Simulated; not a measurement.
# MnPt: the cost of one run

Computed with an electronic-structure code (DFT PBE, PAW, plane waves, scalar-relativistic, unless a step's input says otherwise).

## Step 1: The structure to begin with

Symmetry: P4/mmm, No. 123, tetragonal system. Conventional cell: a = 2.830 Å, b = 2.830 Å, c = 3.660 Å, α = 90.00°, β = 90.00°, γ = 90.00°. Around Pt (site symmetry 4/mmm) lie 8 Mn at 2.71 Å and 4 Pt at 2.83 Å. Mn (site symmetry 4/mmm) has 8 Pt at 2.71 Å and 4 Mn at 2.83 Å as nearest neighbours.

Structure file:

```cif
data_structure
_symmetry_space_group_name_H-M 'P4/mmm'
_symmetry_Int_Tables_number 123
_cell_length_a 2.8300
_cell_length_b 2.8300
_cell_length_c 3.6600
_cell_angle_alpha 90.000
_cell_angle_beta 90.000
_cell_angle_gamma 90.000
_cell_volume 29.31
loop_
_atom_site_label
_atom_site_type_symbol
_atom_site_symmetry_multiplicity
_atom_site_Wyckoff_symbol
_atom_site_fract_x
_atom_site_fract_y
_atom_site_fract_z
_atom_site_occupancy
Pt1 Pt 1 d 0.50000 0.50000 0.50000 1
Mn1 Mn 1 a 0.00000 0.00000 0.00000 1
```

Atoms are counted from 1 in the order of input.yaml (Mn4 and so on).

First come: parallel moments, plain SCF; opposed moments +-, plain SCF; no spin polarisation; spin on, no moments given (the program may seed its own), plain SCF. What is tried next depends on their ends.

“Plain SCF” means no search for lower states. Ends within 0.2 meV/atom and 0.1 μB count as one state.

Site moments are integrals over atomic spheres and don't add up to the total.

## Step 2: Parallel moments, plain SCF

Input file input.yaml:

```yaml
crystal:
  lattice:
    - [-2.83, 0.0, 0.0]
    - [0.0, -2.83, -3.66]
    - [0.0, -2.83, 3.66]
  atoms:
    - { symbol: Pt, position: [0.5, 0.0, 0.5] }
    - { symbol: Pt, position: [0.5, 0.5, 0.0] }
    - { symbol: Mn, position: [0.0, 0.0, 0.0], spin: 4.5 }
    - { symbol: Mn, position: [0.0, 0.5, 0.5], spin: 4.5 }
magnetization:
  spin_polarized: true
hamiltonian:
  xc: pbe
  pseudopotentials: { kind: paw }
basis:
  ecutwfc: 420
kpoints:
  mp_grid: { grid: [11, 7, 7] }
scf:
  occupations: { method: gaussian, width: 0.05 }
  lower_state_search: "off"
output:
  forces: true
  stress: true
```

What time and memory should one allow on 2 threads of an Arm CPU, shared host?

About 14 s, with a peak of 0.58 GiB.
